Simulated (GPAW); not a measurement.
Runs of GPAW 26.7.0 on Os. It takes space group P6_3/mmc (No. 194, hexagonal). The conventional cell has a = 2.734 Å, b = 2.734 Å, c = 4.320 Å, α = 90.00°, β = 90.00°, γ = 120.00°. Os (site symmetry -6m2) has 12 Os at 2.68 to 2.73 Å as nearest neighbours. 

| level | gap on the mesh (eV) | pressure (GPa) | relaxed volume (Å³/atom) |
| --- | --- | --- | --- |
| PBE | none | 0.0 | 14.18 |
| PBE+D3(op) | none | -0.1 | (b) |
| PBE+D3(BJ) | none | 0.0 | (a) |
| PBE+D3 | none | 0.1 | 13.89 |
| PBE+D3(BJ)+ATM | none | 0.0 | 13.98 |
| PBE+D3M(BJ) | none | 0.0 | 13.27 |

Alike in all rows: task relaxation of cell and atoms; potentials or basis GPAW PAW data sets (gpaw-data 1.2.1), pw; no spin polarisation; cell relaxed; k mesh 8 × 8 × 5; cutoff (eV) 600; smearing fermi-dirac 0.05 eV.

Task: Estimate the missing entries.

Result: (a) 13.92; (b) 13.97.

Caveats: the real-space grid changes only in steps as the cell moves; pairwise dispersion overbinds metals, which lowers pressure and volume (some runs).

A k mesh can miss the band edges, and the runs leave out spin-orbit coupling on Os.

A gap of «none» marks a metal or a gap under the smearing width.

Timing: 6 timed runs behind this (inputs of 2 atoms) needed 12 to 25 s of wall time each (median 17 s), on one thread of AMD EPYC 9R45 (Zen 5). For example: PBE+D3(BJ) cell relaxation, 16 s; PBE cell relaxation, 19 s; PBE+D3 cell relaxation, 20 s. The times give a sense of scale, and aren't a controlled comparison. The hosts were shared with other jobs, which can slow a run.
